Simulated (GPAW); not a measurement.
A run of GPAW 26.7.0:

File run.py:

```python
from ase.dft.bandgap import bandgap
from ase.io import read, write
from ase.units import Bohr, GPa
from gpaw import GPAW, PW, setup_paths
from gpaw.elf import elf_from_dft_calculation

setup_paths.insert(0, '.')

atoms = read('POSCAR')

calc = GPAW(mode=PW(600),
            xc='PBEsol',
            kpts={'size': (9, 9, 9), 'gamma': True},
            occupations={'name': 'methfessel-paxton', 'order': 0, 'width': 0.05},
            nbands=26,
            convergence={'density': 1e-05, 'energy': 1e-05},
            maxiter=150,
            txt='gpaw.txt')
atoms.calc = calc
energy = atoms.get_potential_energy()
forces = atoms.get_forces()
stress = atoms.get_stress()
calc.write('gs.gpw')
write('result.traj', atoms)
print(f'Energy: {energy:.6f} eV')
print('Forces (eV/A):')
print(forces.round(4))
print('Stress (GPa):', (stress / GPa).round(3))
print('Fermi level:', round(calc.get_fermi_level(), 4), 'eV')
print(f'Gap: {bandgap(calc)[0]:.4f} eV, direct: {bandgap(calc, direct=True)[0]:.4f} eV')

# fields on the real-space grid
write('density.cube', atoms, data=calc.get_pseudo_density() * Bohr**3)
write('potential.cube', atoms, data=calc.get_electrostatic_potential())
write('elf.cube', atoms, data=elf_from_dft_calculation(calc).data)
```

POSCAR

```
CuPd
1.0
    2.9880000000      0.0000000000      0.0000000000
    0.0000000000      2.9880000000      0.0000000000
    0.0000000000      0.0000000000      2.9880000000
Pd Cu
1 1
Direct
    0.5000000000      0.5000000000      0.5000000000
    0.0000000000      0.0000000000      0.0000000000
```

Potentials or basis: PAW data sets generated in the run's folder for this functional, pw.

Command:

```bash
$ gpaw-setup -f PBEsol Cu Pd
$ OMP_NUM_THREADS=1 python run.py
```

Hardware: 1 thread of Intel(R) Xeon(R) Processor @ 2.70GHz, with other jobs on the host.

Question: Estimate the wall time of this run.

Answer: Run time: 26 s on 1 thread of Intel(R) Xeon(R) Processor @ 2.70GHz, with other jobs on the host, peak memory 0.15 GiB. Counts: scf iterations 10, plane waves 905, bands 26, k points 35.
